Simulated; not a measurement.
MoS2: the effect of functional

Slab: MoS2, a slab with vacuum.

```
Mo S
1.0
     3.20521    0.00000    0.00000
    -1.60261    2.77580    0.00000
     0.00000    0.00000   17.44940
Mo S
1 2
Direct
  0.00000 0.00000 0.00000
  0.33333 0.66667 0.91051
  0.33333 0.66667 0.08949
```

The cell isn't the ideal one: volume scaled by 1.02.

Alike in all runs:

| Property | Result |
| --- | --- |
| Program | unnamed code |
| Task | single point |
| Potentials or basis | all-electron LAPW, scalar-relativistic |
| Cutoff | 238 eV (chosen from the basis error) |
| Basis error allowed | 0.002 eV/atom |
| k mesh | 10 × 10 × 2 |
| Occupations | fermi-dirac, width 0.05 eV |
| Spin | no spin polarisation |

Task: One run gave: gap on the mesh 1.68 eV; largest force 0.46 eV/Å. Which functional did it use?
A. PBEsol
B. LDA
C. r2SCAN

Result: A.

```tsv
functional	gap on the mesh (eV)	largest force (eV/Å)
LDA	1.68	0.70
PBEsol	1.68	0.46
r2SCAN	1.76	0.31
```

A k mesh can miss the band edges.

Timing: 3 timed runs behind this (inputs of 3 atoms) took 28 to 32 s of wall time each, on 2 threads of Arm Neoverse V1 or Arm Neoverse V2. The hosts were shared with other jobs. The program was a development build.
